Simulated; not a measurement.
# NbRu: energy and pressure over a range of volumes, part 2 of 2

Aim: scale the cell of NbRu up and down at fixed shape and fractional positions, and get the equilibrium volume and bulk modulus with LAPW, PAW and all-electron datasets made for the crystal.

DFT r²SCAN; a Materials Project cell. «Crystal datasets» are all-electron PAW datasets made for this crystal. Earlier steps stand in the parts before.

## Step 7: Volume × 1.02, LAPW

File input.yaml:

```yaml
crystal:
  lattice:
    - [3.0736951038, 0.0, 0.0]
    - [0.0, 3.0736951038, 0.0]
    - [0.0, 0.0, 3.4477005471]
  atoms:
    - { symbol: Nb, position: [0.0, 0.0, 0.0] }
    - { symbol: Ru, position: [0.5, 0.5, 0.5] }
kpoints:
  mp_grid: { grid: [13, 13, 12] }
scf:
  occupations: { method: fermi_dirac, width: 0.03 }
hamiltonian:
  xc: r2scan
  pseudopotentials: { kind: all_electron, lapw: { basis_error: 0.00025 } }
output:
  forces: true
  stress: true
  eigenvalues: true
```

Command:

```
$ dft run input.yaml --threads 1 --pin off --max-ram 2048MiB --backend cpu --events-out ev --progress --plain --runs-dir out
```

The log of the run, cut to the lines that bear on the results:

```text
LAPW: plane waves up to 8.587 Å⁻¹, error target 2.5e-4 eV per atom; small_component_spin mean_spin; Nb in spheres of 1.361 Å, 31 of its electrons in bands, Dirac shells []; Ru in spheres of 1.413 Å, 26 of its electrons in bands, Dirac shells []
[...]
Pseudopotentials: kind: all_electron
Pseudopotential: Nb, LAPW, valence charge 31, Koelling and Harmon's equation, gaussian nucleus
Pseudopotential: Ru, LAPW, valence charge 26, Koelling and Harmon's equation, gaussian nucleus
Functional definition: r2SCAN
[...]
Crystal: 2 atoms, lattice volume = 32.573 Å³
Basis set: ecut = 280.90345149903044 eV, 345 PW (Γ), exchange–correlation at level 3
Bands: 35, of which v1, the nominal top of the filled ones, is band 29 counted from 1 (28 counted from 0)
Symmetry: 16 space group operations
Space group: P4/mmm (ITA 123), of the structure as read, at distance tolerance 3.2e-5 Å
k-points: 196 of 2028
[...]
the basis was enlarged: its passes take 10.1 MiB over the memory plan, 1 of 1 planned eigensolver slots
[...]
SCF iter  12: F=-227274.961333 eV  HF=-227274.961333 eV  |F-HF|=2.33e-10  |Δ(HF+E_count)|=   7.36e-9  Δρ=1.76e-6  dr2=1.21e-9  dr2_τ=2.11e-9  ethr=3.17e-11  ⟨swp⟩=2.0  Hψ=20166  notcnv=0
[...]
SCF converged after 12 iterations
Free energy (F): -227274.961333 eV
[...]
E sigma→0 (E₀):  -227274.957969 eV
Entropy (-TS):   -0.006728 eV (-3.364 meV/atom)
Fermi energy:    22.137452 eV
[...]
--- Forces (eV/Å), atoms counted from 1 ---
  atom   1  Nb    -0.00000000    -0.00000000     0.00000000
  atom   2  Ru     0.00000000     0.00000000     0.00000000
[...]
--- Stress (GPa, compression-positive) ---
       -7.134712       0.000000       0.000000
        0.000000      -7.134712       0.000000
        0.000000       0.000000      -8.150906
  P = ⅓ Tr σ = -7.4734 GPa (-74.734 kbar)
--- Band table (eV; the first three rows and the last of 196) ---
[...]
```

Run time: 1.8 min. Hardware: 1 thread of Arm Neoverse V1, shared host; peak memory 1 GiB.

Result: pressure -7.47 GPa; no gap.

## Step 8: Volume × 1.02, PAW

input.yaml, as its differences from that of step 7:

```diff
@@ -14,3 +14,3 @@
   xc: r2scan
-  pseudopotentials: { kind: all_electron, lapw: { basis_error: 0.00025 } }
+  pseudopotentials: { kind: paw }
 output:
@@ -19 +19,2 @@
   eigenvalues: true
+  efg: { contact_densities: true }
```

Command:

```
$ dft run input.yaml --threads 1 --pin off --max-ram 2048MiB --backend cpu --events-out ev --progress --plain --runs-dir out
```

The log of the run, cut to the lines that bear on the results:

```text
Nb, Ru: output.efg is read without spin–orbit coupling, which moves field gradients at and beside such atoms by some per cent and up to a factor of two; PAW files take it under magnetization.noncollinear and magnetization.spin_orbit
[...]
[... 4 set-up lines as earlier in the session ...]
[...]
Crystal: 2 atoms, lattice volume = 32.573 Å³
Basis set: ecut = 500 eV, 821 PW (Γ), exchange–correlation on 96×96×108 points (64 copies of the dense FFT grid, shifted against one another)
Bands: 19, of which v1, the nominal top of the filled ones, is band 15 counted from 1 (14 counted from 0)
[... 2 set-up lines as earlier in the session ...]
[...]
  atom   1  Nb     0.00000000     0.00000000     0.00000000
  atom   2  Ru     0.00000000     0.00000000     0.00000000
[...]
--- Stress (GPa, compression-positive) ---
       -7.140593       0.000000       0.000000
        0.000000      -7.140593       0.000000
        0.000000       0.000000      -8.140463
  P = ⅓ Tr σ = -7.4739 GPa (-74.739 kbar)
--- PAW observables at the nuclei: V_zz in 10²¹ V/m², potentials from the cell's mean, atoms counted from 1 ---
  atom   1  Nb V_zz =    +0.014446   η = 0.0000   by run symmetry: allowed
            electrostatic potential = -6145.183890 V   contact ρ = 540537.157023 e/Å³
  atom   2  Ru V_zz =    +2.963262   η = 0.0000   by run symmetry: allowed
            electrostatic potential = -6801.614873 V   contact ρ = 718999.562142 e/Å³
--- Band table (eV; the first three rows and the last of 196) ---
  k-point 0: bands = ["-54.9562", "-37.3088", "-24.1658", "-24.1162", "-24.1162", "-12.5269", "-12.3656", "-12.3656", "12.3559", "14.3722", "14.6004", "17.7047", "17.7047", "18.6139", "20.3557", "21.7281", "23.6505", "23.7722", "23.7722"]
[...]
```

It took 17 s on 1 thread of Arm Neoverse V1, shared host; peak memory 0.49 GiB.

Read from it: pressure -7.47 GPa; no gap; Vzz Nb1 0.01 (η = 0.00), Ru2 2.96 (η = 0.00) (10²¹ V/m²).

## Step 9: Volume × 1.06, LAPW

File input.yaml:

```yaml
crystal:
  lattice:
    - [3.1133600606, 0.0, 0.0]
    - [0.0, 3.1133600606, 0.0]
    - [0.0, 0.0, 3.492191913]
  atoms:
    - { symbol: Nb, position: [0.0, 0.0, 0.0] }
    - { symbol: Ru, position: [0.5, 0.5, 0.5] }
kpoints:
  mp_grid: { grid: [13, 13, 12] }
scf:
  occupations: { method: fermi_dirac, width: 0.03 }
hamiltonian:
  xc: r2scan
  pseudopotentials: { kind: all_electron, lapw: { basis_error: 0.00025 } }
output:
  forces: true
  stress: true
  eigenvalues: true
```

Command:

```
$ dft run input.yaml --threads 1 --pin off --max-ram 2048MiB --backend cpu --events-out ev --progress --plain --runs-dir out
```

The log of the run, cut to the lines that bear on the results:

```text
LAPW: plane waves up to 8.472 Å⁻¹, error target 2.5e-4 eV per atom; small_component_spin mean_spin; Nb in spheres of 1.379 Å, 29 of its electrons in bands, Dirac shells []; Ru in spheres of 1.431 Å, 26 of its electrons in bands, Dirac shells []
[...]
[... 1 set-up line as earlier in the session ...]
Pseudopotential: Nb, LAPW, valence charge 29, Koelling and Harmon's equation, gaussian nucleus
[... 2 set-up lines as earlier in the session ...]
[...]
Crystal: 2 atoms, lattice volume = 33.850 Å³
Basis set: ecut = 273.45745315885097 eV, 345 PW (Γ), exchange–correlation at level 3
Bands: 33, of which v1, the nominal top of the filled ones, is band 28 counted from 1 (27 counted from 0)
[... 2 set-up lines as earlier in the session ...]
k-points: 196 of 2028
[...]
the basis was enlarged: its passes take 9.8 MiB over the memory plan, 1 of 1 planned eigensolver slots
[...]
SCF iter  10: F=-227274.870215 eV  HF=-227274.870215 eV  |F-HF|=4.33e-8  |Δ(HF+E_count)|=   1.16e-7  Δρ=1.25e-5  dr2=8.37e-8  dr2_τ=9.85e-8  ethr=1.45e-9  ⟨swp⟩=2.9  Hψ=19649  notcnv=0
[...]
SCF converged after 10 iterations
Free energy (F): -227274.870215 eV
[...]
E sigma→0 (E₀):  -227274.866545 eV
Entropy (-TS):   -0.007341 eV (-3.670 meV/atom)
Fermi energy:    21.154872 eV
[...]
--- Forces (eV/Å), atoms counted from 1 ---
  atom   1  Nb    -0.00000000    -0.00000000     0.00000000
  atom   2  Ru     0.00000000     0.00000000     0.00000000
[...]
--- Stress (GPa, compression-positive) ---
      -14.847577       0.000000       0.000000
        0.000000     -14.847577       0.000000
        0.000000       0.000000     -15.628785
  P = ⅓ Tr σ = -15.1080 GPa (-151.080 kbar)
--- Band table (eV; the first three rows and the last of 196) ---
[...]
```

It took 95 s on 1 thread of Arm Neoverse V1, shared host; peak memory 0.98 GiB.

This run gives: pressure -15.11 GPa; no gap.

## Step 10: Volume × 1.06, PAW

input.yaml, as its differences from that of step 9:

```diff
@@ -14,3 +14,3 @@
   xc: r2scan
-  pseudopotentials: { kind: all_electron, lapw: { basis_error: 0.00025 } }
+  pseudopotentials: { kind: paw }
 output:
@@ -19 +19,2 @@
   eigenvalues: true
+  efg: { contact_densities: true }
```

Command:

```
$ dft run input.yaml --threads 1 --pin off --max-ram 2048MiB --backend cpu --events-out ev --progress --plain --runs-dir out
```

The log of the run, cut to the lines that bear on the results:

```text
Nb, Ru: output.efg is read without spin–orbit coupling, which moves field gradients at and beside such atoms by some per cent and up to a factor of two; PAW files take it under magnetization.noncollinear and magnetization.spin_orbit
[...]
[... 4 set-up lines as earlier in the session ...]
[...]
Crystal: 2 atoms, lattice volume = 33.850 Å³
Basis set: ecut = 500 eV, 865 PW (Γ), exchange–correlation on 96×96×108 points (64 copies of the dense FFT grid, shifted against one another)
Bands: 19, of which v1, the nominal top of the filled ones, is band 15 counted from 1 (14 counted from 0)
[... 2 set-up lines as earlier in the session ...]
[...]
  atom   1  Nb    -0.00000000    -0.00000000     0.00000000
  atom   2  Ru     0.00000000    -0.00000000     0.00000000
[...]
--- Stress (GPa, compression-positive) ---
      -14.847070       0.000000       0.000000
        0.000000     -14.847070       0.000000
        0.000000       0.000000     -15.612868
  P = ⅓ Tr σ = -15.1023 GPa (-151.023 kbar)
--- PAW observables at the nuclei: V_zz in 10²¹ V/m², potentials from the cell's mean, atoms counted from 1 ---
  atom   1  Nb V_zz =    +0.143118   η = 0.0000   by run symmetry: allowed
            electrostatic potential = -6144.037133 V   contact ρ = 540535.563533 e/Å³
  atom   2  Ru V_zz =    +2.260358   η = 0.0000   by run symmetry: allowed
            electrostatic potential = -6800.613017 V   contact ρ = 718996.370787 e/Å³
--- Band table (eV; the first three rows and the last of 196) ---
  k-point 0: bands = ["-55.8111", "-38.2775", "-25.0046", "-24.9711", "-24.9711", "-13.4899", "-13.3463", "-13.3463", "11.6109", "13.7724", "13.9858", "16.9157", "16.9157", "17.7713", "19.4518", "20.7476", "22.5575", "22.6673", "22.6673"]
[...]
```

Wall time 18 s (1 thread of Arm Neoverse V1, shared host); peak memory 0.5 GiB.

Result: pressure -15.10 GPa; no gap; Vzz Nb1 0.14 (η = 0.00), Ru2 2.26 (η = 0.00) (10²¹ V/m²).

## Step 11: Volume × 1.06, crystal datasets

input.yaml, as its differences from that of step 10:

```diff
@@ -14,3 +14,3 @@
   xc: r2scan
-  pseudopotentials: { kind: paw }
+  pseudopotentials: { kind: all_electron, datasets: crystal }
 output:
```

Command:

```
$ dft run input.yaml --threads 1 --pin off --max-ram 2048MiB --backend cpu --events-out ev --progress --plain --runs-dir out
```

The log of the run, cut to the lines that bear on the results:

```text
[...]
band count auto-derived: 21 (N_el = 29.0; filled up to band 15; 19 by the electrons, moments and atoms)
Nb, Ru: output.efg is read without spin–orbit coupling, which moves field gradients at and beside such atoms by some per cent and up to a factor of two; PAW files take it under magnetization.noncollinear and magnetization.spin_orbit
[...]
[... 4 set-up lines as earlier in the session ...]
[...]
Crystal: 2 atoms, lattice volume = 33.850 Å³
Basis set: ecut = 260 eV, 313 PW (Γ), exchange–correlation on 72×72×75 points (27 copies of the dense FFT grid, shifted against one another)
[...]
  atom   1  Nb     0.00000000     0.00000000     0.00000000
  atom   2  Ru    -0.00000000     0.00000000     0.00000000
[...]
--- Stress (GPa, compression-positive) ---
      -14.864855       0.000000       0.000000
        0.000000     -14.864855       0.000000
        0.000000       0.000000     -15.638427
  P = ⅓ Tr σ = -15.1227 GPa (-151.227 kbar)
--- PAW observables at the nuclei: V_zz in 10²¹ V/m², potentials from the cell's mean, atoms counted from 1 ---
  atom   1  Nb V_zz =    +0.143883   η = 0.0000   by run symmetry: allowed
            electrostatic potential = -6144.964215 V   contact ρ = 540138.168064 e/Å³
  atom   2  Ru V_zz =    +2.503942   η = 0.0000   by run symmetry: allowed
            electrostatic potential = -6801.422394 V   contact ρ = 718376.748902 e/Å³
--- Band table (eV; the first three rows and the last of 196) ---
  k-point 0: bands = ["-53.7721", "-36.2273", "-22.9646", "-22.9306", "-22.9306", "-11.4444", "-11.3001", "-11.3001", "13.6499", "15.8142", "16.0275", "18.9580", "18.9580", "19.8138", "21.4940", "22.7894", "24.5999", "24.7092", "24.7092"]
[...]
```

Wall time 51 s (1 thread of Arm Neoverse V1, shared host); peak memory 0.85 GiB.

This run gives: pressure -15.12 GPa; no gap; Vzz Nb1 0.14 (η = 0.00), Ru2 2.50 (η = 0.00) (10²¹ V/m²).

## Step 12: Fits

The rows at scale 1 come from earlier runs of the unscaled cell with the same settings.

| method | volume (Å³/atom) | F above the lowest (meV/atom) | pressure (GPa) | Vzz Nb1 (10²¹ V/m²) | Vzz Ru2 (10²¹ V/m²) |
| --- | --- | --- | --- | --- | --- |
| LAPW | 15.017 | 29.8 | 13.56 | – | – |
| LAPW | 15.648 | 0.0 | 2.00 | – | – |
| LAPW | 15.967 | 1.1 | -2.99 | – | – |
| LAPW | 16.286 | 11.6 | -7.47 | – | – |
| LAPW | 16.925 | 57.1 | -15.11 | – | – |
| PAW | 15.017 | 29.8 | 13.55 | -0.02 | 4.35 |
| PAW | 15.648 | 0.0 | 2.00 | -0.06 | 3.69 |
| PAW | 15.967 | 1.1 | -2.99 | -0.03 | 3.33 |
| PAW | 16.286 | 11.6 | -7.47 | 0.01 | 2.96 |
| PAW | 16.925 | 57.1 | -15.10 | 0.14 | 2.26 |
| crystal datasets | 15.017 | – | 13.55 | -0.03 | 4.68 |
| crystal datasets | 15.967 | – | -2.99 | -0.03 | 3.63 |
| crystal datasets | 16.925 | – | -15.12 | 0.14 | 2.50 |

## Step 13: Outcome

The summary covers parts 1 to 2.

| quantity | value |
| --- | --- |
| equilibrium volume (LAPW) | 15.771 Å³/atom |
| bulk modulus (LAPW) | 249 GPa |
| its pressure derivative (LAPW) | 4.3 |
| equilibrium volume (PAW) | 15.771 Å³/atom |
| bulk modulus (PAW) | 249 GPa |
| its pressure derivative (PAW) | 4.3 |

**Reading.** By LAPW, the pressure vanishes at 15.77 Å³/atom (-1.2 % from the starting cell) and the bulk modulus there is 249 GPa (Birch-Murnaghan, third order). Shape and positions are held, so a fully relaxed modulus can be lower. PAW's volume lies less than 0.01 % and its modulus less than 0.1 % from LAPW's. No thermal or zero-point expansion is included.
